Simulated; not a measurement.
Input and command of a calculation (plane waves; scalar-relativistic PAW potentials unless the input names others):

```yaml
crystal:
  lattice:
    - [2.9199837374, 0.0, 0.0]
    - [-1.4599918687, 2.5287800952, 0.0]
    - [0.0, 0.0, 2.8301733558]
  atoms:
    - { symbol: Cr, position: [0.0, 0.0, 0.0], spin: 1.1 }
    - { symbol: B, position: [0.3333333333, 0.6666666667, 0.5] }
    - { symbol: B, position: [0.6666666667, 0.3333333333, 0.5] }
kpoints:
  mp_grid: { grid: [18, 18, 14] }
hamiltonian:
  xc: pbe
scf:
  occupations: { method: gaussian, width: 0.1 }
output:
  forces: true
  eigenvalues: true
  stress: true
magnetization:
  spin_polarized: true
```

```bash
dft run input.yaml --threads 1 --pin off --max-ram 2560MiB --backend cpu --events-out ev --progress --plain --runs-dir out
```

Abridged log:
```
Basis set: ecut = 420 eV, 405 PW (Γ), exchange–correlation on 40×40×40 points (8 copies of the dense FFT grid, shifted against one another)
Bands: 15, of which v1, the nominal top of the filled ones, is band 10 counted from 1 (9 counted from 0)
Symmetry: 24 space group operations
k-points: 296 of 4536
SCF iter   1: F=—  HF=-3697.028125 eV  |F-HF|=—  |Δ(HF+E_count)|=         —  Δρ=2.02e-1 (↑2.02e-1 ↓1.04e-1) dr2=2.33e1  dr2_m=6.27e-1  M=0.122 μB ∫|m|=0.141 μB  β_m=0.30  ethr=3.10e-3  ⟨swp⟩=4.2  Hψ=39219  notcnv=0
Mixer restart at iter 1: flushing history
SCF iter   2: F=—  HF=-3692.090195 eV  |F-HF|=—  |Δ(HF+E_count)|=    4.94e0  Δρ=1.02e-1 (↑1.02e-1 ↓4.83e-2) dr2=6.13e0  dr2_m=2.68e-1  M=0.157 μB ∫|m|=0.167 μB  β_m=0.43  ethr=3.10e-3  ⟨swp⟩=3.0  Hψ=24283  notcnv=0  defer=312
SCF iter   3: F=—  HF=-3689.871311 eV  |F-HF|=—  |Δ(HF+E_count)|=    2.22e0  Δρ=2.43e-2 (↑2.25e-2 ↓2.43e-2) dr2=1.87e-1  dr2_m=2.26e-3  M=0.319 μB ∫|m|=0.322 μB  β_m=0.54  ethr=3.10e-3  ⟨swp⟩=2.9  Hψ=20587  notcnv=0  defer=269
SCF iter   4: F=—  HF=-3690.303511 eV  |F-HF|=—  |Δ(HF+E_count)|=   4.32e-1  Δρ=1.05e-2 (↑6.34e-3 ↓1.05e-2) dr2=4.69e-2  dr2_m=1.57e-3  M=0.329 μB ∫|m|=0.333 μB  β_m=0.64  ethr=9.36e-4  ⟨swp⟩=2.3  Hψ=21744  notcnv=0  defer=163
SCF iter   5: F=—  HF=-3690.418049 eV  |F-HF|=—  |Δ(HF+E_count)|=   1.15e-1  Δρ=6.00e-3 (↑4.81e-3 ↓6.00e-3) dr2=2.50e-2  dr2_m=1.85e-4  M=0.336 μB ∫|m|=0.339 μB  β_m=0.82  ethr=2.34e-4  ⟨swp⟩=2.6  Hψ=15621  notcnv=0  defer=163
SCF iter   6: F=—  HF=-3690.439730 eV  |F-HF|=—  |Δ(HF+E_count)|=   2.17e-2  Δρ=1.46e-3 (↑1.46e-3 ↓8.82e-4) dr2=9.96e-5  dr2_m=2.35e-4  M=0.329 μB ∫|m|=0.332 μB  β_m=0.77  ethr=1.25e-4  ⟨swp⟩=2.5  Hψ=16252  notcnv=0  defer=163
SCF iter   7: F=—  HF=-3690.439818 eV  |F-HF|=—  |Δ(HF+E_count)|=   8.84e-5  Δρ=1.09e-3 (↑1.09e-3 ↓3.23e-4) dr2=1.30e-4  dr2_m=8.95e-5  M=0.326 μB ∫|m|=0.328 μB  β_m=0.89  ethr=4.98e-7  ⟨swp⟩=2.2  Hψ=16314  notcnv=0  defer=163
SCF iter   8: F=—  HF=-3690.439774 eV  |F-HF|=—  |Δ(HF+E_count)|=   4.42e-5  Δρ=3.03e-4 (↑3.03e-4 ↓9.27e-5) dr2=1.48e-5  dr2_m=6.55e-6  M=0.322 μB ∫|m|=0.324 μB  β_m=0.94  ethr=4.98e-7  ⟨swp⟩=1.9  Hψ=11392  notcnv=0  defer=163
SCF iter   9: F=—  HF=-3690.439775 eV  |F-HF|=—  |Δ(HF+E_count)|=   5.41e-7  Δρ=1.54e-4 (↑1.54e-4 ↓5.61e-5) dr2=3.51e-6  dr2_m=1.87e-6  M=0.320 μB ∫|m|=0.322 μB  β_m=0.97  ethr=7.38e-8  ⟨swp⟩=2.2  Hψ=12364  notcnv=0  defer=163
SCF iter  10: F=—  HF=-3690.439775 eV  |F-HF|=—  |Δ(HF+E_count)|=   1.71e-7  Δρ=3.93e-5 (↑3.93e-5 ↓1.75e-5) dr2=1.12e-7  dr2_m=1.47e-7  M=0.318 μB ∫|m|=0.321 μB  β_m=0.99  ethr=1.75e-8  ⟨swp⟩=2.4  Hψ=13832  notcnv=0  defer=162
SCF iter  11: F=—  HF=-3690.439775 eV  |F-HF|=—  |Δ(HF+E_count)|=   1.28e-8  Δρ=6.59e-6 (↑6.59e-6 ↓3.86e-6) dr2=7.05e-9  dr2_m=3.87e-9  M=0.318 μB ∫|m|=0.320 μB  β_m=0.99  ethr=5.62e-10  ⟨swp⟩=2.1  Hψ=14907  notcnv=0  defer=162
SCF iter  12: F=—  HF=-3690.439775 eV  |F-HF|=—  |Δ(HF+E_count)|=   6.52e-9  Δρ=6.40e-6 (↑6.40e-6 ↓1.50e-6) dr2=1.16e-8  dr2_m=1.72e-9  M=0.317 μB ∫|m|=0.320 μB  β_m=0.99  ethr=3.52e-11  ⟨swp⟩=2.3  Hψ=14370  notcnv=0  defer=162
SCF iter  13: F=-3690.439775 eV  HF=-3690.439775 eV  |F-HF|=9.25e-10  |Δ(HF+E_count)|=  7.35e-10  Δρ=1.07e-6 (↑1.07e-6 ↓9.64e-7) dr2=1.04e-9  dr2_m=5.35e-12  M=0.318 μB ∫|m|=0.320 μB  ethr=3.52e-11  ⟨swp⟩=2.6  Hψ=29215  notcnv=0
SCF 1 converged in 13 iterations: F = -3690.439775 eV  dr2 = 1.04e-9
SCF converged after 13 iterations
Magnetization: 0.3175 μB (10.1588 up, 9.8412 down)
Absolute magnetization: 0.3197 μB (∫|ρ↑−ρ↓|, with the PAW one-centre terms)
Spin contamination: 0.0023 ħ² per cell (⟨S²⟩ above its minimum at these occupations)
Per-site moments (μB) at R_I (Å): [(0.27952951, 0.90792852), (0.00229824, 0.69541452), (0.00229824, 0.69541452)]
Free energy (F): -3690.439775 eV
Harris-Foulkes:  -3690.439775 eV  (|F-HF|=9.25e-10)
Internal energy: -3690.428522 eV  (E = F + TS)
E sigma→0 (E₀):  -3690.434148 eV
Entropy (-TS):   -0.011253 eV (-3.751 meV/atom)
Fermi energy:    19.086627 eV
--- Forces (eV/Å), atoms counted from 1 ---
  atom   1  Cr     0.00000000     0.00000000     0.00000000
  atom   2  B      0.00000000     0.00000000     0.00000000
  atom   3  B      0.00000000     0.00000000     0.00000000
--- Stress (GPa, compression-positive) ---
       25.493811       0.000000       0.000000
        0.000000      25.493811       0.000000
        0.000000       0.000000      25.404366
  P = ⅓ Tr σ = 25.4640 GPa (254.640 kbar)
```

Apart from outputs, empty bands and the relaxation, which only the reference makes, the input differs from a reference run on usual settings in basis.ecutwfc: 420 → not typed. The reference, at the same geometry, ended its own course with pressure 25.46 GPa, largest force 0.000 eV/Å, no gap on the mesh. This run converged in 13 SCF iterations with an energy at zero smearing within 0.01 meV/atom of the reference's, pressure 25.46 GPa, largest force 0.000 eV/Å, no gap on the mesh.

The run took 9.2 s on 1 thread of Intel(R) Xeon(R) 6975P-C (Granite Rapids), on a shared host, peak memory 0.5 GiB.